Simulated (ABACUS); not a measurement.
# PtS2 (P-3m1) in ABACUS: notebook, part 2 of 2

ABACUS 3.10.1. The steps go on from the part before.

### 3 Equation of state, PBE, 17.53 Å³/atom (volume scaled by 0.96)

INPUT

```
INPUT_PARAMETERS
suffix              PtS2
calculation         scf
basis_type          lcao
pseudo_dir          ./
orbital_dir         ./
symmetry            1
dft_functional      pbe
ecutwfc             100
pseudo_rcut         10
nspin               1
nbands              19
ks_solver           genelpa
smearing_method     fd
smearing_sigma      0.00367493
scf_thr             1e-07
scf_nmax            100
mixing_type         broyden
mixing_beta         0.7
cal_force           1
cal_stress          1
out_mul             1
```

STRU

```
ATOMIC_SPECIES
Pt 195.0840 Pt.upf
S 32.0600 S.upf

NUMERICAL_ORBITAL
Pt_confined-atom_7au_3s2p2d1f.orb
S_confined-atom_7au_2s2p1d.orb

LATTICE_CONSTANT
1.8897261246

LATTICE_VECTORS
3.4953130487 0.0000000000 0.0000000000
-1.7476565244 3.0270298944 0.0000000000
0.0000000000 0.0000000000 4.9706997601

ATOMIC_POSITIONS
Direct

Pt
0.0
1
0.0000000000 0.0000000000 0.0000000000 1 1 1

S
0.0
2
0.6666666667 0.3333333333 0.7730000000 1 1 1
0.3333333333 0.6666666667 0.2270000000 1 1 1
```

KPT

```
K_POINTS
0
Gamma
9 9 5 0 0 0
```

Potentials or basis: PseudoDojo NC SR 0.4.1 PBE standard, DZP LCAO (the cutoffs set its grid).

Launch:

```console
$ OMP_NUM_THREADS=1 mpirun -np 4 abacus > log
```

It converged, with:

* Free energy: -4154.4639 eV
* Pressure: 22.6 GPa
* Largest force: 2.335 eV/Å
* Band gap on the k mesh: 1.06 eV, indirect (least direct gap 1.11 eV)
* Mulliken charges: Pt +0.15; S -0.07 e

Caveat: the atomic orbitals were generated for these runs and aren't a published set; Mulliken charges move with the basis; spin-orbit coupling is left out, which moves the levels of the heavy elements; an odd mesh through Γ misses points on the zone boundary, where band edges often lie; the basis of atomic orbitals isn't converged, which shifts pressures, moduli and gaps; forces of over 1 eV/Å show positions far from the minimum, so gaps and moduli don't describe the material at rest.

### 4 Equation of state, PBE, 17.90 Å³/atom (volume scaled by 0.98)

INPUT is that of step 3.

Changes to STRU since step 3:

```diff
@@ -12,5 +12,5 @@
 LATTICE_VECTORS
-3.4953130487 0.0000000000 0.0000000000
--1.7476565244 3.0270298944 0.0000000000
-0.0000000000 0.0000000000 4.9706997601
+3.5194194177 0.0000000000 0.0000000000
+-1.7597097089 3.0479066223 0.0000000000
+0.0000000000 0.0000000000 5.0049815314
```

KPT is that of step 3.

Launch:

```console
$ OMP_NUM_THREADS=1 mpirun -np 4 abacus > log
```

Results (log left out):

- Free energy: -4154.6031 eV
- Pressure: 18.2 GPa
- Largest force: 1.966 eV/Å
- Band gap on the k mesh: 1.03 eV, indirect (least direct gap 1.09 eV)
- Mulliken charges: Pt +0.16; S -0.08 e

Caveat: the atomic orbitals were generated for these runs and aren't a published set; Mulliken charges move with the basis; spin-orbit coupling is left out, which moves the levels of the heavy elements; an odd mesh through Γ misses points on the zone boundary, where band edges often lie; the basis of atomic orbitals isn't converged, which shifts pressures, moduli and gaps; forces of over 1 eV/Å show positions far from the minimum, so gaps and moduli don't describe the material at rest.

### 5 Equation of state, PBE, 18.26 Å³/atom

INPUT is that of step 4.

Changes to STRU since step 4:

```diff
@@ -12,5 +12,5 @@
 LATTICE_VECTORS
-3.5194194177 0.0000000000 0.0000000000
--1.7597097089 3.0479066223 0.0000000000
-0.0000000000 0.0000000000 5.0049815314
+3.5432000000 0.0000000000 0.0000000000
+-1.7716000000 3.0685012107 0.0000000000
+0.0000000000 0.0000000000 5.0388000000
```

KPT is that of step 4.

Launch:

```console
$ OMP_NUM_THREADS=1 mpirun -np 4 abacus > log
```

It converged, with:

```
Free energy            : -4154.7142 eV
Pressure               : 14.3 GPa
Largest force          : 1.626 eV/Å
Band gap on the k mesh : 1.01 eV, indirect (least direct gap 1.07 eV)
Mulliken charges       : Pt +0.17; S -0.08 e
```

Caveat: the atomic orbitals were generated for these runs and aren't a published set; Mulliken charges move with the basis; spin-orbit coupling is left out, which moves the levels of the heavy elements; an odd mesh through Γ misses points on the zone boundary, where band edges often lie; the basis of atomic orbitals isn't converged, which shifts pressures, moduli and gaps; forces of over 1 eV/Å show positions far from the minimum, so gaps and moduli don't describe the material at rest.

### 6 Equation of state, PBE, 18.63 Å³/atom (volume scaled by 1.02)

INPUT is that of step 5.

Changes to STRU since step 5:

```diff
@@ -12,5 +12,5 @@
 LATTICE_VECTORS
-3.5432000000 0.0000000000 0.0000000000
--1.7716000000 3.0685012107 0.0000000000
-0.0000000000 0.0000000000 5.0388000000
+3.5666655845 0.0000000000 0.0000000000
+-1.7833327923 3.0888230030 0.0000000000
+0.0000000000 0.0000000000 5.0721705089
```

KPT is that of step 5.

Potentials or basis: PseudoDojo NC SR 0.4.1 PBE standard, DZP LCAO (the cutoffs set its grid).

Launch:

```console
$ OMP_NUM_THREADS=1 mpirun -np 4 abacus > log
```

The run converged. Its results:

- Free energy: -4154.7998 eV
- Pressure: 10.8 GPa
- Largest force: 1.311 eV/Å
- Band gap on the k mesh: 0.99 eV, indirect (least direct gap 1.05 eV)
- Mulliken charges: Pt +0.18; S -0.09 e

Caveat: the atomic orbitals were generated for these runs and aren't a published set; Mulliken charges move with the basis; spin-orbit coupling is left out, which moves the levels of the heavy elements; an odd mesh through Γ misses points on the zone boundary, where band edges often lie; the basis of atomic orbitals isn't converged, which shifts pressures, moduli and gaps; forces of over 1 eV/Å show positions far from the minimum, so gaps and moduli don't describe the material at rest.

### 7 Equation of state, PBE, 18.99 Å³/atom (volume scaled by 1.04)

INPUT is that of step 6.

Changes to STRU since step 6:

```diff
@@ -12,5 +12,5 @@
 LATTICE_VECTORS
-3.5666655845 0.0000000000 0.0000000000
--1.7833327923 3.0888230030 0.0000000000
-0.0000000000 0.0000000000 5.0721705089
+3.5898263996 0.0000000000 0.0000000000
+-1.7949131998 3.1088808573 0.0000000000
+0.0000000000 0.0000000000 5.1051076040
```

KPT is that of step 6.

Launch:

```console
$ OMP_NUM_THREADS=1 mpirun -np 4 abacus > log
```

Hardware: 4 MPI ranks of AMD EPYC 7B13 (Zen 3), shared host.

The run converged. Its results:

```yaml
Free_energy: -4154.8627 eV
Pressure: 7.6 GPa
Largest_force: 1.021 eV/Å
Band_gap_on_the_k_mesh: 0.97 eV, indirect (least direct gap 1.02 eV)
Mulliken_charges: Pt +0.18; S -0.09 e
```

Caveat: the atomic orbitals were generated for these runs and aren't a published set; Mulliken charges move with the basis; spin-orbit coupling is left out, which moves the levels of the heavy elements; an odd mesh through Γ misses points on the zone boundary, where band edges often lie; the basis of atomic orbitals isn't converged, which shifts pressures, moduli and gaps; forces of over 1 eV/Å show positions far from the minimum, so gaps and moduli don't describe the material at rest.

### 8 Equation of state, PBE, 19.36 Å³/atom (volume scaled by 1.06)

INPUT is that of step 7.

Changes to STRU since step 7:

```diff
@@ -12,5 +12,5 @@
 LATTICE_VECTORS
-3.5898263996 0.0000000000 0.0000000000
--1.7949131998 3.1088808573 0.0000000000
-0.0000000000 0.0000000000 5.1051076040
+3.6126921524 0.0000000000 0.0000000000
+-1.8063460762 3.1286831800 0.0000000000
+0.0000000000 0.0000000000 5.1376250896
```

KPT is that of step 7.

Launch:

```console
$ OMP_NUM_THREADS=1 mpirun -np 4 abacus > log
```

The run converged. Its results:

```
Free energy            : -4154.9052 eV
Pressure               : 4.8 GPa
Largest force          : 0.752 eV/Å
Band gap on the k mesh : 0.95 eV, indirect (least direct gap 1.01 eV)
Mulliken charges       : Pt +0.19; S -0.10 e
```

Caveat: the atomic orbitals were generated for these runs and aren't a published set; Mulliken charges move with the basis; spin-orbit coupling is left out, which moves the levels of the heavy elements; an odd mesh through Γ misses points on the zone boundary, where band edges often lie; the basis of atomic orbitals isn't converged, which shifts pressures, moduli and gaps.

### 9 Equation of state, PBE

Potentials or basis: PseudoDojo NC SR 0.4.1 PBE standard, DZP LCAO (the cutoffs set its grid).

This step only gathers the single runs of the series.

Results:

| Item | Value |
| --- | --- |
| Equilibrium volume | 20.08 Å³/atom (rough: see the caveat) |
| Bulk modulus at fixed shape and positions | 121 GPa (rough) |

Energy against volume, from the lowest point:
```csv
volume (Å³/atom),energy (meV/atom)
17.165,203.90
17.531,147.09
17.896,100.71
18.261,63.67
18.626,35.13
18.992,14.18
19.357,0.00
```

Caveat: the atomic orbitals were generated for these runs and aren't a published set; the minimum lies near or beyond the end of the volumes run; the cell was scaled at fixed shape and fractional positions, which overstates the stiffness of a crystal with free parameters, most of all of layers and chains; the basis of atomic orbitals isn't converged, which shifts pressures, moduli and gaps.
